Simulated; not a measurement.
# CsCl: a jump into a vacancy on the Cs sites, part 3 of 4

Aim: for CsCl, estimate the barrier for vacancy migration on the Cs sites.

DFT PBE, scalar-relativistic, plane waves, PAW. Earlier steps stand in the parts before.

## 6. Relaxing the state after the jump

File input.yaml:

```yaml
crystal:
  lattice:
    - [-4.2056484403, 8.4112968807, 4.2056484403]
    - [4.2056484403, 4.2056484403, 8.4112968807]
    - [4.2056484403, 8.4112968807, -4.2056484403]
  atoms:
    - { symbol: Cs, position: [0.5833333333, 0.3333333333, 0.25] }
    - { symbol: Cs, position: [0.6666666667, 0.6666666667, 0.0] }
    - { symbol: Cs, position: [0.8333333333, 0.3333333333, 0.5] }
    - { symbol: Cs, position: [1.3333333333, 0.3333333333, 0.0] }
    - { symbol: Cs, position: [0.0, 0.0, 0.0] }
    - { symbol: Cs, position: [0.0833333333, 0.3333333333, 0.75] }
    - { symbol: Cs, position: [0.1666666667, 0.6666666667, 0.5] }
    - { symbol: Cs, position: [0.25, 0.0, 0.25] }
    - { symbol: Cs, position: [0.4166666667, 0.6666666667, 0.75] }
    - { symbol: Cs, position: [0.5, 0.0, 0.5] }
    - { symbol: Cs, position: [0.75, 0.0, 0.75] }
    - { symbol: Cl, position: [0.9583333333, 0.3333333333, 0.125] }
    - { symbol: Cl, position: [0.2083333333, 0.3333333333, 0.375] }
    - { symbol: Cl, position: [0.2916666667, 0.6666666667, 0.125] }
    - { symbol: Cl, position: [0.4583333333, 0.3333333333, 0.625] }
    - { symbol: Cl, position: [0.5416666667, 0.6666666667, 0.375] }
    - { symbol: Cl, position: [0.625, 1.0, 0.125] }
    - { symbol: Cl, position: [0.7083333333, 0.3333333333, 0.875] }
    - { symbol: Cl, position: [0.7916666667, 0.6666666667, 0.625] }
    - { symbol: Cl, position: [0.875, 1.0, 0.375] }
    - { symbol: Cl, position: [0.0416666667, 0.6666666667, 0.875] }
    - { symbol: Cl, position: [0.125, 0.0, 0.625] }
    - { symbol: Cl, position: [0.375, 0.0, 0.875] }
basis:
  ecutwfc: 420
kpoints:
  mp_grid: { grid: [2, 2, 2] }
hamiltonian:
  xc: pbe
scf:
  occupations: { method: gaussian, width: 0.05 }
output:
  forces: true
  stress: true
  eigenvalues: true
  write_density: true
  write_potential: true
  elf: true
  volumetric_format: npy
relax:
  adjacent_minimum: "off"
  f_tol: 0.02
  max_steps: 50
```

Command:

```bash
$ dft run input.yaml --threads 4 --pin off --max-ram 9216MiB --backend cpu --events-out ev --progress --plain --runs-dir out
```

The log of the run:

```text
Warning: output.stress: scf.convergence.dr2_threshold = 1e-7 eV (the SCF's general default) is looser than the 2.3e-9 eV advised for a printed stress (1e-10 eV for each atom of the cell: 23). What an SCF threshold leaves in a stress goes as its square root, and in the free energy as the threshold itself, and one threshold admits the most on a small cell: of the crystals measured, under no hybrid functional and no lock of the moments, on runs that ended without the residual-converged pass, on stresses that held no estimate of that error, the worst erred by over 100 MPa in a component at 1e-7 eV an atom and by under 5 at 1e-10. Every solve of this run answers to scf.convergence.dr2_threshold, and the tensor of one is reported: a single SCF on the reported geometry and on this run's grids (its basis.xc_grid and basis.ecutrho_ratio typed), with scf.convergence.dr2_threshold at 2.3e-9 eV or tighter, prints it and tightens no other solve. Else set scf.convergence.dr2_threshold to 2.3e-9 eV or tighter. The threshold is an SCF's pass mark: one that does not reach it within its budget of iterations ends unconverged, or closes short of it on a stop that the run arms, and scf.convergence.dr2_threshold's page says what that costs each kind of run
Warning: RAYON_NUM_THREADS=4 ignored (pool sized by the plan → 4); use --threads N
Engine: dft, x86_64-unknown-linux-gnu
Pseudopotentials: kind: paw
Pseudopotential: Cs, paw, valence charge 9, recommended cutoff 420 eV (normal), Cs.paw
Pseudopotential: Cl, paw, valence charge 7, recommended cutoff 420 eV (normal), Cl.paw
Functional definition: PBE
  parameter kappa = 0.804
  parameter beta = 0.06672455060314922
  exchange = pbe_x(kappa = kappa, mu = beta*pi^2/3)
  correlation = pbe_c(beta = beta)
Crystal: 23 atoms, lattice volume = 892.648 Å³
Basis set: ecut = 420 eV, 17429 PW (Γ), exchange–correlation on 144×144×144 points (8 copies of the dense FFT grid, shifted against one another)
Bands: 115, of which v1, the nominal top of the filled ones, is band 92 counted from 1 (91 counted from 0)
Symmetry: 4 space group operations
Space group: C2/m (ITA 12), of the structure as read, at distance tolerance 9.6e-5 Å
k-points: 6 of 8
Non-local potential: Cs, projectors of the file, l = 0: 3, l = 1: 2, l = 2: 2, l = 3: 2
Non-local potential: Cl, projectors of the file, l = 0: 2, l = 1: 2, l = 2: 2
PAW form: soft (Blöchl's): semilocal exchange-correlation on the pseudo side does not see the compensation charge
PAW one-centre angular grid: Cs, 194 points (default); XC on 64 Gauss nodes
PAW one-centre angular grid: Cl, 110 points (default); XC on 64 Gauss nodes
Initial density: superposition of atomic densities (neutral atoms: chi_scale 0, normalization atom), corrected by the library's trained network
Initial wavefunctions: pseudopotential atomic-orbital guess
Functional: x = pbe(κ = 0.804, μ = 0.2195149727645171), c = pbe(β = 0.06672455060314922)
SCF iter   1: F=—  HF=-75374.111737 eV  |F-HF|=—  |Δ(HF+E_count)|=         —  Δρ=3.19e-3  dr2=2.27e-1  ethr=1.77e-3  ⟨swp⟩=14.7  Hψ=4096  notcnv=0
preconditioner: auto → LDOS  [metal: Δε(μ)=0.018 eV  Ē_g=11.132 eV  σ=0.050 eV  W_gap=0.20  n_scr=140 (ndim 8)  ℏωp=15.8 eV  f_vac=0.039  D(μ)=32.00/eV (n_scr^D=246)  β→1.0]
SCF iter   2: F=—  HF=-75374.076299 eV  |F-HF|=—  |Δ(HF+E_count)|=   3.54e-2  Δρ=1.54e-3  dr2=5.05e-2  ethr=1.24e-4  ⟨swp⟩=2.7  Hψ=1224  notcnv=0  defer=101
SCF iter   3: F=—  HF=-75374.068573 eV  |F-HF|=—  |Δ(HF+E_count)|=   7.73e-3  Δρ=1.53e-3  dr2=3.77e-2  ethr=2.76e-5  ⟨swp⟩=2.0  Hψ=1075  notcnv=0  defer=101
SCF iter   4: F=—  HF=-75374.063219 eV  |F-HF|=—  |Δ(HF+E_count)|=   5.35e-3  Δρ=3.03e-4  dr2=2.37e-3  ethr=2.06e-5  ⟨swp⟩=2.5  Hψ=990  notcnv=0  defer=101
SCF iter   5: F=—  HF=-75374.063155 eV  |F-HF|=—  |Δ(HF+E_count)|=   6.36e-5  Δρ=9.66e-5  dr2=1.91e-4  ethr=1.30e-6  ⟨swp⟩=2.3  Hψ=996  notcnv=0  defer=101
SCF iter   6: F=—  HF=-75374.063162 eV  |F-HF|=—  |Δ(HF+E_count)|=   7.00e-6  Δρ=5.54e-5  dr2=9.19e-5  ethr=1.04e-7  ⟨swp⟩=2.5  Hψ=1087  notcnv=0  defer=101
SCF iter   7: F=—  HF=-75374.063158 eV  |F-HF|=—  |Δ(HF+E_count)|=   4.75e-6  Δρ=3.13e-5  dr2=3.44e-5  ethr=5.02e-8  ⟨swp⟩=1.2  Hψ=590  notcnv=0  defer=101
SCF iter   8: F=-75374.063148 eV  HF=-75374.063156 eV  |F-HF|=7.30e-6  |Δ(HF+E_count)|=   2.06e-6  Δρ=1.71e-5  dr2=8.53e-6  ethr=5.46e-9  ⟨swp⟩=18.8  Hψ=6351  notcnv=0
SCF 1 converged in 8 iterations: F = -75374.063148 eV  dr2 = 8.53e-6
relax step   1: F+E_penalty+E_count = -75374.06314834 eV  Δ(F+E_penalty+E_count) = +0.000e0 eV  max|allowed force component| = 2.706e-1 eV/Å  Δτ_max = 0.0000 Å  (8 SCF iters, dr2 threshold 1.00e-5 eV, accepted)
[... 16 lines left out ...]
relax step   2: F+E_penalty+E_count = -75374.31135613 eV  Δ(F+E_penalty+E_count) = -2.482e-1 eV  max|allowed force component| = 1.713e-1 eV/Å  Δτ_max = 0.1283 Å  (11 SCF iters, dr2 threshold 4.58e-6 eV, accepted)
[... 15 lines left out ...]
relax step   3: F+E_penalty+E_count = -75374.45662077 eV  Δ(F+E_penalty+E_count) = -1.453e-1 eV  max|allowed force component| = 2.259e-2 eV/Å  Δτ_max = 0.1946 Å  (12 SCF iters, dr2 threshold 1.83e-6 eV, accepted)
[... 12 lines left out ...]
relax step   4: F+E_penalty+E_count = -75374.45943186 eV  Δ(F+E_penalty+E_count) = -2.811e-3 eV  max|allowed force component| = 4.270e-3 eV/Å  Δτ_max = 0.0358 Å  (10 SCF iters, accepted)
WARN: The input density's exchange-correlation potential varies sharply where the density is thin. Do not read a vacuum level from v_tot or v_xc, or from such a field of the output density. On a cell that repeats whose density bears no net charge and no dipole along the vacuum's axis use v_es (v_loc + v_h of the components); under efield.dipole_correction with no amplitude use v_es + v_field, which holds any external_charges[].barrier, or the levels of the report's work_function block, which leave it out; under a non-zero efield.amplitude the vacuum is tilted and has no level; on a cell that repeats and bears such a dipole with no correction it is tilted too, and efield.dipole_correction with no amplitude gives each side of its ramp a level where efield: is served; in a cell that repeats whose density bears a net charge (total_charge, or a fill off its count) it is curved and has none; of a slab under crystal.periodic whose density bears no net charge use v_es, which has a level on each side, short of where the two are joined; of another it falls or rises all the way out and has none; of a slab beside external_charges read slab_vacuum_level instead, which it has where they leave it neutral. The grid or the basis barely resolves most such structure, and the values can differ between equally converged runs; as a rule a tighter scf.convergence.dr2_threshold does not remove it. Where the density itself ripples (under the LDA too) a higher basis.ecutwfc lessens it. The files hold the spikes' plane waves up to the density's cutoff. Files: v_tot and the like, and their columns of v_z.tsv (output.write_potential); v_xc and the like, and their columns of v_comp_z.tsv (output.write_potential_components); where files of the output density stand in their place, no point of their own thin density is over the threshold below, and this is of outcome.potential() and, of a run that writes arrays (npy), the arrays of these names. Measured: with its Gaussian average of σ = 0.25 Å subtracted twice, the exchange-correlation potential is over 0.1 eV at 469 of the grid points where the equally averaged density (valence and model cores) is under 1e-3 e/Å³, and 2.38 eV at the most among them, at an averaged density of 4.1e-4 e/Å³. See output.write_potential in the manual, Limitations
SCF converged after 10 iterations
Free energy (F): -75374.459432 eV
Harris-Foulkes:  -75374.459432 eV  (|F-HF|=1.27e-8)
Internal energy: -75374.417340 eV  (E = F + TS)
E sigma→0 (E₀):  -75374.438386 eV
Entropy (-TS):   -0.042092 eV (-1.830 meV/atom)
Fermi energy:    1.872713 eV
--- Per-component energies (eV) ---
  E_band       = -795.123328
  E_kinetic    = 3502.814920
  E_local      = -5708.339061  (includes V_loc(G=0)·N_el)
  E_nonlocal   = 672.373919
  E_hartree    = 1896.768151
  E_xc         = -3211.315850
  E_vxc        = -2865.608486  (∫ρ·V_xc dr)
  E_paw        = -63644.857741  (= ΣΔE_a)
  E_vpaw       = -189.901461  (= ΣTr[D̂ρ^β])
  E_aug_tail   = 0.001066  (compensation charges beyond the density's cutoff)
  E_ewald      = -8881.862744
  E_smearing   = -0.042092  (= −TS)
  E_closure    = -0.000000  (closes the sum)
  Σ components = -75374.459432   (vs F -75374.459432, Δ=0.00e0)
--- Forces (eV/Å), atoms counted from 1 ---
  atom   1  Cs     0.00071223    -0.00000000     0.00071223
  atom   2  Cs    -0.00306797    -0.00296029     0.00306797
  atom   3  Cs    -0.00079856    -0.00199743     0.00263476
  atom   4  Cs     0.00263476     0.00199743    -0.00079856
  atom   5  Cs     0.00079856     0.00199743    -0.00263476
  atom   6  Cs    -0.00289398     0.00000000    -0.00289398
  atom   7  Cs     0.00306797     0.00296029    -0.00306797
  atom   8  Cs    -0.00071223     0.00000000    -0.00071223
  atom   9  Cs     0.00000000     0.00000000     0.00000000
  atom  10  Cs    -0.00263476    -0.00199743     0.00079856
  atom  11  Cs     0.00289398    -0.00000000     0.00289398
  atom  12  Cl    -0.00192925     0.00241016    -0.00405460
  atom  13  Cl    -0.00405460    -0.00241016    -0.00192925
  atom  14  Cl     0.00406743    -0.00394771    -0.00406743
  atom  15  Cl    -0.00427027     0.00039115    -0.00408711
  atom  16  Cl    -0.00406743     0.00394771     0.00406743
  atom  17  Cl     0.00405460     0.00241016     0.00192925
  atom  18  Cl    -0.00408711    -0.00039115    -0.00427027
  atom  19  Cl    -0.00268111    -0.00118133     0.00268111
  atom  20  Cl     0.00192925    -0.00241016     0.00405460
  atom  21  Cl     0.00268111     0.00118133    -0.00268111
  atom  22  Cl     0.00408711     0.00039115     0.00427027
  atom  23  Cl     0.00427027    -0.00039115     0.00408711
  max |Σ_I F_I| component: 5.20e-18 eV/Å
--- Stress (GPa, compression-positive) ---
        0.090965      -0.011864       0.008355
       -0.011864       0.103004       0.011864
        0.008355       0.011864       0.090965
  P = ⅓ Tr σ = 0.0950 GPa (0.950 kbar)
--- Band table (eV; the first three rows and the last of 6) ---
  k-point 0: bands = ["-17.3902", "-17.3440", "-17.3439", "-17.3419", "-17.3237", "-17.3083", "-17.2685", "-17.2591", "-17.2460", "-17.2419", "-17.2146", "-10.2561", "-10.2542", "-10.2455", "-10.2360", "-10.2296", "-10.2167", "-10.2117", "-10.2044", "-10.2026", "-10.1994", "-10.1896", "-10.1016", "-4.4782", "-4.4526", "-4.4423", "-4.4375", "-4.4346", "-4.4126", "-4.3670", "-4.3463", "-4.3142", "-4.2844", "-4.2771", "-4.2549", "-4.2388", "-4.2312", "-4.1891", "-4.1798", "-4.1691", "-4.1617", "-4.1616", "-4.1412", "-4.1262", "-4.0558", "-4.0339", "-4.0085", "-3.9774", "-3.9608", "-3.9426", "-3.9029", "-3.8935", "-3.8749", "-3.8589", "-3.8573", "-3.8219", "0.9848", "0.9858", "0.9900", "1.0853", "1.0926", "1.1706", "1.1772", "1.2276", "1.2331", "1.2800", "1.2814", "1.4136", "1.4145", "1.4298", "1.4482", "1.4676", "1.5059", "1.5103", "1.5290", "1.5369", "1.5578", "1.5644", "1.5890", "1.5948", "1.6575", "1.7349", "1.7576", "1.7591", "1.7837", "1.7886", "1.7911", "1.8064", "1.8283", "1.8746", "1.8748", "1.8764", "6.9828", "7.6312", "7.6847", "8.0165", "8.2197", "8.5053", "8.5132", "8.5889", "8.6676", "8.7083", "8.8375", "8.9639", "8.9667", "8.9693", "8.9716", "9.1955", "9.2363", "9.2955", "9.2980", "9.3537", "9.3665", "9.4592", "9.4926"]
[... 3 lines left out ...]
--- Relaxed structure (4 steps of the walk, 4 accepted, 0 SCFs on fresh bases) ---
  F+E_penalty+E_count = -75374.45943186 eV   max|allowed force component| = 4.270e-3 eV/Å
  atoms:
    - { symbol: Cs, position: [0.5824491285266207, 0.33510174294675854, 0.2500000000000002] }
    - { symbol: Cs, position: [0.6888463463726548, 0.6666666666666665, 0.015562340270418362] }
    - { symbol: Cs, position: [0.8401276361331513, 0.36113056916938163, 0.48044106552806704] }
    - { symbol: Cs, position: [1.2987417946974666, 0.36113056916938163, 0.01955893447193302] }
    - { symbol: Cs, position: [-0.006794302799818076, -0.027797235836048467, 0.019558934471932958] }
    - { symbol: Cs, position: [0.0914358316664386, 0.3171283366671226, 0.7499999999999998] }
    - { symbol: Cs, position: [0.1444869869606783, 0.6666666666666665, 0.48443765972958186] }
    - { symbol: Cs, position: [0.2508842048067126, -0.0017684096134252599, 0.25] }
    - { symbol: Cs, position: [0.4166666666666666, 0.6666666666666666, 0.75] }
    - { symbol: Cs, position: [0.5345915386358664, -0.027797235836048467, 0.480441065528067] }
    - { symbol: Cs, position: [0.7418975016668946, 0.01620499666621075, 0.75] }
    - { symbol: Cl, position: [0.9615675462750098, 0.31607961054554035, 0.11790447420438438] }
    - { symbol: Cl, position: [0.22235284317944926, 0.31607961054554046, 0.3820955257956157] }
    - { symbol: Cl, position: [0.30925267089078223, 0.6666666666666666, 0.1183964720607581] }
    - { symbol: Cl, position: [0.45644080499315887, 0.3350402994780224, 0.6261993958052319] }
    - { symbol: Cl, position: [0.5240806624425508, 0.6666666666666667, 0.38160352793924207] }
    - { symbol: Cl, position: [0.6109804901538838, 1.017253722787793, 0.11790447420438444] }
    - { symbol: Cl, position: [0.7085188955288184, 0.3350402994780224, 0.8738006041947681] }
    - { symbol: Cl, position: [0.7846892868962758, 0.6666666666666665, 0.6446102256518371] }
    - { symbol: Cl, position: [0.871765787058323, 1.0172537227877927, 0.3820955257956157] }
    - { symbol: Cl, position: [0.048644046437057095, 0.6666666666666667, 0.8553897743481629] }
    - { symbol: Cl, position: [0.12481443780451473, -0.001706966144689015, 0.6261993958052319] }
    - { symbol: Cl, position: [0.3768925283401743, -0.0017069661446890427, 0.873800604194768] }
```

Run time: 22 s. Hardware: 4 threads of AMD EPYC 9R45 (Zen 5), shared host; peak memory 2.7 GiB.

Relaxation path:

| step | E - E(step 1) (eV/cell) | largest force component (eV/Å) |
| --- | --- | --- |
| 1 | 0.0000 | 0.2706 |
| 2 | -0.2482 | 0.1713 |
| 3 | -0.3935 | 0.0226 |
| 4 | -0.3963 | 0.0043 |

Step 1 is the start.

Density in a lattice plane of the grid's cell (edges 10.30 and 10.30 Å, at 0.667 of the third edge), which holds Cs and Cl.

Values in e/Å³, 12 rows by 12 columns:
```
1.49 1.00 0.08 0.02 0.08 0.06 0.01 0.05 0.52 0.72 0.13 0.20
1.61 1.40 0.32 0.08 0.74 0.96 0.18 0.02 0.04 0.06 0.03 0.11
0.15 0.49 0.16 0.06 0.96 0.02 0.99 0.06 0.16 0.49 0.16 0.03
0.03 0.06 0.04 0.01 0.19 0.97 0.74 0.08 0.32 1.42 1.55 0.11
0.12 0.71 0.52 0.05 0.02 0.06 0.08 0.03 0.08 1.01 1.46 0.20
0.15 1.03 0.48 0.45 0.03 0.15 0.30 0.08 0.02 0.05 0.12 0.05
0.03 0.58 1.10 0.57 0.05 0.48 1.42 1.05 0.06 0.01 0.01 0.01
0.00 0.03 0.13 0.10 0.03 0.16 1.56 1.51 0.13 0.01 0.00 0.00
0.00 0.01 0.06 0.19 0.10 0.03 0.10 0.19 0.06 0.01 0.00 0.00
0.00 0.01 0.13 1.54 1.52 0.16 0.02 0.10 0.13 0.03 0.00 0.00
0.01 0.01 0.06 1.05 1.45 0.48 0.05 0.58 1.10 0.57 0.03 0.01
0.12 0.05 0.02 0.08 0.30 0.15 0.03 0.47 0.46 1.08 0.16 0.05
```
Columns run along the first of these edges and rows up along the second, over one cell in 12 and 12 even steps from the bottom left corner. Atoms in the plane (fractional): Cs at (0.69, 0.02), Cs at (0.14, 0.48), Cs at (0.42, 0.75), Cl at (0.31, 0.12), Cl at (0.52, 0.38), Cl at (0.78, 0.64), Cl at (0.05, 0.86).

ELF in the same plane.

Ten even steps from ' ' (0.00) to '@' (0.89):
```
@@@@%%**..      ......      **@@@@%%@@@@==  ++@@
@@%%@@@@**    ::--==--..    ..++%%@@@@%%::  **@@
@@--**@@%%....##@@@@@@@@++        ......    **@@
@@@@@@@@%%::..%%@@**++@@@@==    ::--::..    ::%%
##@@@@@@##..  %%@@--  --@@%%  ..##@@@@@@##::  ::
  ..::--::    ==@@@@++**@@%%..::%%@@@@@@@@##::  
  ......        ++@@@@@@@@##....%%@@**--%%@@**  
::%%@@@@%%++      ..--==--::    **@@@@%%@@@@**  
==@@@@%%@@@@**      ......      ..**%%@@@@@@++  
++@@##  ..@@@@--  --##%%%%##++..    ==**##**::  
--@@@@==::%%@@++  ==@@@@@@@@@@**..    ..::::    
  **@@@@@@@@@@++  ==@@@@++**@@@@++..            
    --**####++..  ::%%@@%%**@@@@##--            
                    --%%@@@@@@@@##--            
      ..--++####++..  ..++####++--..            
      --##@@@@@@@@##--                          
      --##@@@@**%%@@%%::  ..++####**--          
      ..++@@@@**++@@@@==  ++@@@@@@@@@@**        
::..    ..**@@@@@@@@@@==  ++@@%%::==@@@@--    ::
##**==    ..++##%%%%##--  --@@@@..  ##@@++  ::**
```
Columns run along the first of these edges and rows up along the second, over one cell in 24 and 20 even steps from the bottom left corner. Atoms in the plane (fractional): Cs at (0.69, 0.02), Cs at (0.14, 0.48), Cs at (0.42, 0.75), Cl at (0.31, 0.12), Cl at (0.52, 0.38), Cl at (0.78, 0.64), Cl at (0.05, 0.86).

Both are smooth fields of the valence electrons: close to the nuclei they are not physical.

Outside the cores ELF peaks at 0.88 in the shell around Cl, 0.8 Å from Cl.

## 7. Half-way on the straight line, unrelaxed

File input.yaml:

```yaml
crystal:
  lattice:
    - [-4.2056484403, 8.4112968807, 4.2056484403]
    - [4.2056484403, 4.2056484403, 8.4112968807]
    - [4.2056484403, 8.4112968807, -4.2056484403]
  atoms:
    - { symbol: Cs, position: [0.5718012453, 0.3342175381, 0.2422190847] }
    - { symbol: Cs, position: [0.6781985412, 0.6657825974, 0.0077811701] }
    - { symbol: Cs, position: [0.8367304847, 0.3472319513, 0.4902205328] }
    - { symbol: Cs, position: [1.1250002683, 0.4999998128, 0.1249999605] }
    - { symbol: Cs, position: [-0.003839186, -0.0130145486, 0.0097794672] }
    - { symbol: Cs, position: [0.0984745681, 0.325230835, 0.7577809153] }
    - { symbol: Cs, position: [0.1515257349, 0.6747688505, 0.4922188299] }
    - { symbol: Cs, position: [0.2538393348, 0.0130146004, 0.2402204933] }
    - { symbol: Cs, position: [0.4132694342, 0.6527678615, 0.7597795067] }
    - { symbol: Cs, position: [0.5213468612, -0.0220008017, 0.4902205328] }
    - { symbol: Cs, position: [0.7286527132, 0.0220013035, 0.7597795067] }
    - { symbol: Cl, position: [0.9511573251, 0.3247064719, 0.1247539771] }
    - { symbol: Cl, position: [0.2118544668, 0.3247064719, 0.3883529913] }
    - { symbol: Cl, position: [0.2988426413, 0.6752934695, 0.1252460216] }
    - { symbol: Cl, position: [0.4608756906, 0.3341868164, 0.6157944695] }
    - { symbol: Cl, position: [0.5327809951, 0.665813133, 0.3789013027] }
    - { symbol: Cl, position: [0.6250000204, 1.0000000586, 0.1250000226] }
    - { symbol: Cl, position: [0.7172192292, 0.3341868164, 0.8710985621] }
    - { symbol: Cl, position: [0.7891241799, 0.665813133, 0.6342055741] }
    - { symbol: Cl, position: [0.8724366904, 1.0094803951, 0.3791473017] }
    - { symbol: Cl, position: [0.0381455812, 0.6752934695, 0.8616471016] }
    - { symbol: Cl, position: [0.1249998883, 5.06e-08, 0.6250001591] }
    - { symbol: Cl, position: [0.3775632916, -0.0094802859, 0.8708525166] }
basis:
  ecutwfc: 420
kpoints:
  mp_grid: { grid: [2, 2, 2] }
hamiltonian:
  xc: pbe
scf:
  occupations: { method: gaussian, width: 0.05 }
output:
  forces: true
  stress: true
  eigenvalues: true
```

Command:

```bash
$ dft run input.yaml --threads 4 --pin off --max-ram 9216MiB --backend cpu --events-out ev --progress --plain --runs-dir out
```

The log of the run (excerpt; [...] marks lines left out):

```text
Warning: the atoms were moved onto the symmetric positions of the space group found under crystal.symmetry.tolerance 1.0e-5 (fractional; no operation is sought that the atoms, as they stand in a round, miss by more than twice it, and no atom is moved by as much as it), and the run uses [...]
Warning: RAYON_NUM_THREADS=4 ignored (pool sized by the plan → 4); use --threads N
[...]
[... 3 set-up lines as earlier in the session ...]
[...]
  atom   2  Cs     0.04864242    -0.02724409     0.01092685
  atom   3  Cs     0.07802678     0.00219224    -0.04257659
  atom   4  Cs     0.00000000     0.00000000     0.00000000
  atom   5  Cs     0.05208351    -0.01017641     0.02811852
  atom   6  Cs    -0.05743545    -0.01528614    -0.00526444
  atom   7  Cs     0.05743545     0.01528614     0.00526444
  atom   8  Cs    -0.05208351     0.01017641    -0.02811852
[...]
--- Stress (GPa, compression-positive) ---
        0.211941      -0.003173       0.002921
       -0.003173       0.635493       0.028779
        0.002921       0.028779       0.634645
  P = ⅓ Tr σ = 0.4940 GPa (4.940 kbar)
--- Band table (eV; the first three rows and the last of 8) ---
[...]
```

Run time: 7.4 s. Hardware: 4 threads of AMD EPYC 9R45 (Zen 5), shared host; peak memory 2.7 GiB.

[end of part 3 of 4]
